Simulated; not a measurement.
## Run, In2Pt

Input file of the program:

```yaml
crystal:
  lattice:
    - [0.0, 3.213192, 3.213192]
    - [3.213192, 0.0, 3.213192]
    - [3.213192, 3.213192, 0.0]
  atoms:
    - { symbol: Pt, position: [0.0, 0.0, 0.0] }
    - { symbol: In, position: [0.25, 0.25, 0.25] }
    - { symbol: In, position: [0.75, 0.75, 0.75] }
  symmetry: { tolerance: 0.0003 }
kpoints:
  mp_grid: { grid: [9, 9, 9], shift: [0, 0, 0] }
  band_path:
    path:
      - [0.0, 0.0, 0.0]
      - [0.5, 0.0, 0.5]
      - [0.625, 0.25, 0.625]
      - [0.375, 0.375, 0.75]
      - [0.0, 0.0, 0.0]
      - [0.5, 0.5, 0.5]
      - [0.5, 0.25, 0.75]
      - [0.5, 0.0, 0.5]
    npoints: 8
magnetization:
  spin_polarized: false
scf:
  occupations: { method: fermi_dirac }
  lower_state_search: "off"
  max_iter: 200
hamiltonian:
  pseudopotentials: { kind: paw }
  xc: pbe
basis:
  ecutwfc: 420
  fft_grid_basis: typed
output:
  forces: true
  stress: true
  eigenvalues: true
  bader: true
  populations: true
  elf: true
  write_potential: true
  volumetric_format: npy
  dos:
    e_range: [-12, 8]
    de: 0.05
    projected: { site_lists: { In: [In], Pt: [Pt] } }
checkpoint:
  read: saved_state
```

The saved state is an earlier solution for the same cell, perhaps on another mesh. 

Excerpt of what it printed:

```
SCF iter   1: F=—  Δρ=1.77e-3  dr2=3.12e-3
SCF iter   2: F=—  Δρ=4.99e-4  dr2=1.23e-4
SCF iter   3: F=—  Δρ=2.58e-4  dr2=2.37e-5
SCF iter   4: F=—  Δρ=3.55e-5  dr2=1.48e-6
SCF iter   5: F=—  Δρ=1.71e-5  dr2=4.61e-7
SCF iter   6: F=-23720.1413 eV  Δρ=7.12e-6  dr2=6.18e-8
Free energy (F): -23720.1413 eV
Harris-Foulkes:  -23720.1413 eV  (|F-HF|=5.64e-8)
Internal energy: -23720.1071 eV  (E = F + TS)
E sigma→0 (E₀):  -23720.1242 eV
Entropy (-TS):   -0.0342 eV (-11.414 meV/atom)
Fermi energy:    13.1802 eV
--- Per-component energies (eV) ---
  E_band       = -281.3959
  E_kinetic    = 1126.7394
  E_local      = -4394.5777  (includes V_loc(G=0)·N_el)
  E_nonlocal   = 933.7996
  E_hartree    = 1726.8129
  E_xc         = -693.6350
  E_vxc        = -503.2259  (∫ρ·V_xc dr)
  E_paw        = -17765.1625  (= ΣΔE_a)
  E_vpaw       = -897.7636  (= ΣTr[D̂ρ^β])
  E_aug_tail   = 0.0002  (compensation charges beyond the density's cutoff)
  E_ewald      = -4654.0840
  E_smearing   = -0.0342  (= −TS)
--- Stress (GPa, compression-positive) ---
        2.2619       0.0000       0.0000
        0.0000       2.2619       0.0000
        0.0000       0.0000       2.2619
  P = ⅓ Tr σ = 2.2619 GPa (22.619 kbar)
--- Löwdin populations: 3 sites ---
  site symbol       q [e]
     0     Pt     17.8057
     1     In     13.0367
     2     In     13.0367
  spilling = 0.0027 (of n_electrons = 44.0000)
--- Bader charges: 3 sites ---
  site symbol  charge [e]  shift [e]
     0     Pt     -1.2562     0.0016
     1     In      0.6281     0.0008
     2     In      0.6281     0.0008
```

Absolute energies hang on the potentials; compare differences alone.

Origin: a database entry at a rescaled volume.

Time and hardware: the run behind this (3 atoms in its input) took 18 s (wall time) on one thread (processor not recorded). The program was a development build.
